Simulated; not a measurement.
Set up this calculation, as the native input.

```
Task                  : relaxation of cell and atoms
Functional            : PBEsol
Potentials or basis   : built-in PAW
Cutoff                : 420 eV (not typed: the program's choice for these potentials)
k mesh                : 9 × 9 × 5
Occupations           : fermi-dirac, width 0.05 eV
Spin                  : no spin polarisation
Target pressure       : 20 GPa
Target pressure (GPa) : 20
```

The system is Zr.

```
Zr
1.0
     3.23200    0.00000    0.00000
    -1.61600    2.79899    0.00000
     0.00000    0.00000    5.14700
Zr
2
Direct
  0.33465 0.67413 0.25390
  0.66535 0.32587 0.74610
```

The cell isn't the ideal one: atom 2 moved 0.06 Å.

These files were run (other wordings do the same):

input.yaml

```yaml
crystal:
  lattice:
    - [3.23199822, 0.0, 0.0]
    - [-1.61599911, 2.79899257, 0.0]
    - [0.0, 0.0, 5.147]
  atoms:
    - { symbol: Zr, position: [0.33465424, 0.67413001, 0.25389985] }
    - { symbol: Zr, position: [0.66534576, 0.32586999, 0.74610015] }
hamiltonian:
  xc: pbesol
  pseudopotentials: { kind: paw }
kpoints:
  mp_grid: { grid: [9, 9, 5] }
scf:
  occupations: { method: fermi_dirac, width: 0.05 }
output:
  forces: true
  stress: true
  eigenvalues: true
  write_density: true
  write_potential: true
  elf: true
  volumetric_format: npy
relax:
  f_tol: 0.01
  max_steps: 40
  cell: { stress_tol: 0.05, p_target: 20.0 }
```

Potentials or basis: built-in PAW.

The run is started by

```bash
$ dft run input.yaml --threads 2 --pin off --max-ram 5632MiB --backend cpu --events-out ev --progress --plain --runs-dir out
```

It gave:

```yaml
Relaxed_volume: 18.92 Å³/atom
Relaxed_cell: a = 2.906 Å, b = 3.012 Å, c = 4.924 Å, α = 90.00°, β = 90.00°, γ = 118.63°
Space_group_after_relaxing_to_0.05_Å: P2_1/m (No. 11)
Energy_change_on_relaxing_the_enthalpy_is_what_falls: +188.5 meV/atom
Ionic_steps: 12
Pressure_after_relaxing: 20.0 GPa
Largest_force_after_relaxing: 0.004 eV/Å
Band_gap_on_the_k_mesh: none (metal or under the smearing width)
```

Caveat: the volume moved by over 15 %; the plane-wave basis is chosen anew once the cell has moved, so the energies of steps on either side of that aren't comparable; the PAW data sets come from PBE, with cores solved anew for the run's functional, which leaves a small shift of forces and pressure.

Wall time 51 s on 2 threads of Arm Neoverse V2 (shared host), peak memory 0.43 GiB.
